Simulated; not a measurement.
**InSe: the effect of functional**

The system is InSe.

```
In Se
1.0
     2.02632    1.16990    8.55107
    -2.02632    1.16990    8.55107
     0.00000   -2.33979    8.55107
In Se
2 2
Direct
  0.88860 0.88860 0.88860
  0.00000 0.00000 0.00000
  0.17190 0.17190 0.17190
  0.38350 0.38350 0.38350
```

The cell isn't the ideal one: volume scaled by 1.04.

Alike in all runs:

- Program: an electronic-structure code
- Task: single point
- Potentials or basis: all-electron LAPW, scalar-relativistic
- Cutoff: 243 eV (chosen from the basis error)
- Basis error allowed: 0.002 eV/atom
- k mesh: 8 × 8 × 8
- Occupations: fermi-dirac, width 0.05 eV
- Spin: no spin polarisation

```csv
functional,gap on the mesh (eV),pressure (GPa),largest force (eV/Å)
LDA,?,?,?
PBEsol,0.25,-1.6,0.21
r2SCAN,0.76,-0.9,0.27
```

Q: What does the run with functional LDA give?

A: gap on the mesh 0.13 eV; pressure -3.2 GPa; largest force 0.35 eV/Å.

Caveats: spin-orbit coupling is left out, which moves the levels of the heavy elements.

A k mesh can miss the band edges.

Wall times with 4 atoms in the input: LDA single point, 63 s; PBEsol single point, 74 s; r2SCAN single point, 83 s. They ran on 2 threads of Intel Xeon Platinum 8375C (Ice Lake). The times give a sense of scale, and aren't a controlled comparison. The hosts were shared, so the times are rough. The program was a development build.
